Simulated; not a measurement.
**LuN under compression and expansion**

```xyz
2
Lattice="0.0000 2.3830 2.3830 2.3830 0.0000 2.3830 2.3830 2.3830 0.0000" Properties=species:S:1:pos:R:3 pbc="T T T"
Lu    0.0000    0.0000    0.0000
N     2.3830    2.3830    2.3830
```

The conventional cell has a = 4.766 Å, b = 4.766 Å, c = 4.766 Å, α = 90.00°, β = 90.00°, γ = 90.00°. Lu (atom 1) is surrounded by 6 N at 2.38 Å. N (atom 2) is surrounded by 6 Lu at 2.38 Å.

The cell is COD entry 9008670, as deposited and not checked against the literature; nothing was relaxed.

Spin–orbit coupling is left out, though it moves levels of the heavy atoms by tenths of an eV or more.

Methods: DFT, PBE, all-electron LAPW, scalar-relativistic; DFT, PBE, PAW with the program's default frozen-core files, scalar-relativistic.

For LAPW: a Γ-centred 9×9×9 k mesh, Fermi–Dirac smearing of 0.03 eV, basis error target 0.25 meV/atom, no spin polarisation. PAW takes a cutoff of 420 eV at this cell. The runs share mesh, smearing and spin set-up. Plane-wave (PAW) pressures include the program's estimate of the Pulay term.

The cell above is scaled evenly, with fractional coordinates and shape held.

| V/V(cell) | V (Å³/atom) | P, LAPW (GPa) | P, PAW (GPa) | free energy over the lowest listed, PAW (meV/atom) |
| --- | --- | --- | --- | --- |
| 0.9405 | 12.727 | 11.26 | 11.27 | 25.7 |
| 0.9800 | 13.262 | 3.10 | 3.09 | 2.1 |
| 1.0000 | 13.532 | -0.42 | -0.45 | 0.0 |
| 1.0200 | 13.803 | -3.59 | -3.62 | 3.5 |
| 1.0600 | 14.344 | -9.08 | -9.12 | 25.2 |

(1) What do Birch–Murnaghan fits to the pressures give?

## Answers

(1) LAPW: V0 = 13.50 Å³/atom, B0 = 169 GPa, B0′ = 4.1; PAW: V0 = 13.50 Å³/atom, B0 = 170 GPa, B0′ = 4.1.

Timing: 9 timed runs behind this (inputs of 2 atoms) took 2.7 to 16 s of wall time each (median 10 s), on one thread (processor not recorded). The program was a development build.
